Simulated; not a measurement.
Ionic part of the dielectric constant of ScF3, mode by mode

Computed with an electronic-structure code, DFT LDA, scalar-relativistic, plane waves, PAW. Settings: 420 eV plane-wave cutoff, Γ-centred 6×6×6 mesh, fixed occupations. No spin polarisation. Phonons by linear response, acoustic sum rule imposed.

It takes space group Pm-3m (No. 221, cubic). Conventional cell: a = 3.973 Å, b = 3.973 Å, c = 3.973 Å, α = 90.00°, β = 90.00°, γ = 90.00°. Around Sc (site symmetry m-3m) lie 6 F at 1.99 Å. F (site symmetry 4/mmm) is surrounded by 2 Sc at 1.99 Å.

The primitive cell has V = 62.71 Å³ and ε∞,zz = 2.276. Each polar mode adds Δε = (4.92064×10⁷/V)·S/ν² along z, with S its oscillator strength in e²/amu, ν in cm⁻¹ and V in Å³.

Q: From these modes, find each Δε and ε0,zz.
```json
{"ν (cm⁻¹)": "187.5", "S_zz (e²/amu)": "0.1634"}
{"ν (cm⁻¹)": "487.7", "S_zz (e²/amu)": "0.6151"}
```

A:
```csv
ν (cm⁻¹),Δε
187.5,3.65
487.7,2.03
```

The sum is 5.677, so ε0,zz = 7.95; the run's tensor has 7.95.

Q: Where do the longitudinal modes lie for a wave vector along z?

A: At 247, 693 cm⁻¹. The Lyddane–Sachs–Teller product Π(ν_LO/ν_TO)² = 3.49 matches ε0/ε∞ = 3.49.

Run time: a run of the LDA phonon calculation behind this needed 58 s on one thread of Arm Neoverse V1, with a peak memory of 0.63 GiB. The command was `dft run input.yaml --threads 1 --pin off --max-ram 3072MiB --backend cpu --events-out ev --progress --plain --runs-dir out`. The host was shared, so the time is rough. The program was a development build.
